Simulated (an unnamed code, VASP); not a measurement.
# Two plane-wave programs on MgZnO2

File INCAR:

```
PREC = Accurate ; ENCUT = 520
EDIFF = 1E-6 ; ISMEAR = 0
SIGMA = 0.05 ; LREAL = F
LASPH = T ; NELM = 100
ALGO = Normal ; ISIF = 2
LWAVE = F ; LCHARG = F
GGA = PE ; NBANDS = 21
```

The input KPOINTS:

```
regular mesh
0
Gamma
  9 9 6
```

The input POSCAR:

```
MgZnO2
1.0
    3.3057012125      0.0000000000      0.0000000000
   -1.6528506062      2.8628212273      0.0000000000
    0.0000000000      0.0000000000      5.0788725000
Mg Zn O
1 1 2
Direct
    0.3333333333      0.6666666667      0.4967400000
    0.6666666667      0.3333333333      0.0031840000
    0.3333333333      0.6666666667      0.8827320000
    0.6666666667      0.3333333333      0.3893440000
```

Input for the unnamed code:

```yaml
crystal:
  lattice:
    - [3.3057012125, 0.0, 0.0]
    - [-1.6528506062, 2.8628212273, 0.0]
    - [0.0, 0.0, 5.0788725]
  atoms:
    - { symbol: Mg, position: [0.3333333333, 0.6666666667, 0.49674] }
    - { symbol: Zn, position: [0.6666666667, 0.3333333333, 0.003184] }
    - { symbol: O, position: [0.3333333333, 0.6666666667, 0.882732] }
    - { symbol: O, position: [0.6666666667, 0.3333333333, 0.389344] }
basis:
  ecutwfc: 420
kpoints:
  mp_grid: { grid: [9, 9, 6] }
hamiltonian:
  xc: pbe
scf:
  occupations: { method: gaussian, width: 0.05 }
output:
  forces: true
  stress: true
  eigenvalues: true
```

Change from the starting cell: strain +0.000 along x and y, -0.025 along z, atoms carried along.

Alike in both runs: task single point; functional PBE; k mesh 9 × 9 × 6; occupations gaussian, width 0.05 eV; no spin polarisation.

```csv
,VASP,unnamed code
version,VASP 6.6.1,unnamed code
potentials or method,"VASP PAW PBE potentials, release 64 (Mg, Zn, O)","scalar-relativistic, plane waves, PAW"
plane-wave cutoff (eV),520,420
valence electrons in the cell,26,34
```

The unnamed code gave:

```
gap on the k mesh at the Fermi level (eV)       : 1.82
least direct gap on the mesh (eV)               : 1.82
pressure (GPa)                                  : 2.5
largest component of the traceless stress (GPa) : 3.48
rms of the force components (eV/Å)              : 0.140
```

Problem. Which values does VASP return?

Solution. gap on the k mesh at the Fermi level (eV): 1.80; least direct gap on the mesh (eV): 1.80; pressure (GPa): 2.8; largest component of the traceless stress (GPa): 3.59; rms of the force components (eV/Å): 0.150.

Atom by atom the forces differ by 0.029 eV/Å (rms over components). The two sets of potentials don't hold the same shells in valence.

Caveats: an odd mesh through Γ misses points on the zone boundary, where band edges often lie.
